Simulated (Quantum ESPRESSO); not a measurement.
InAs:

```
In As
1.0
     4.31140    0.00000    0.00000
    -2.15570    3.73378    0.00000
     0.00000    0.00000    7.08879
In As
2 2
Cartesian
  0.0000 2.4892 0.0042
  2.1557 1.2446 3.5486
  0.0000 2.4892 2.6577
  2.1557 1.2446 6.2021
```

Measurements of this composition are mostly on another form, of space group No. 216.

Base run:

* Program: Quantum ESPRESSO 7.5
* Functional: PBEsol
* Potentials or basis: GBRV 1.5 PBEsol
* Cutoff: 762 eV
* Density cutoff: 6095 eV
* k mesh: 7 × 7 × 4
* Occupations: fermi-dirac, width 0.05 eV
* Spin: no spin polarisation

Its results: band gap on the k mesh none (metal or under the smearing width); pressure -0.7 GPa.

Task: The run is repeated on the same cell with these changes: functional from PBEsol to LDA; potentials or basis from GBRV 1.5 PBEsol to GBRV 1.5 LDA. What comes out?

Result: Band gap on the k mesh none (metal or under the smearing width); pressure -2.3 GPa.

Caveats: this crystal is a semiconductor, whose small gap the functional closes, so the metal is an error of the method; some levels on the path didn't converge (some runs); spin-orbit coupling is left out, which moves the levels of the heavy elements (some runs).

Wall times with 4 atoms in the input: PBEsol single point, 55 s; LDA band structure, 2.6 min. They ran on 2 MPI ranks of AMD EPYC 7R43 (Zen 3). This isn't a like-for-like benchmark. The hosts were shared, so the times are rough.
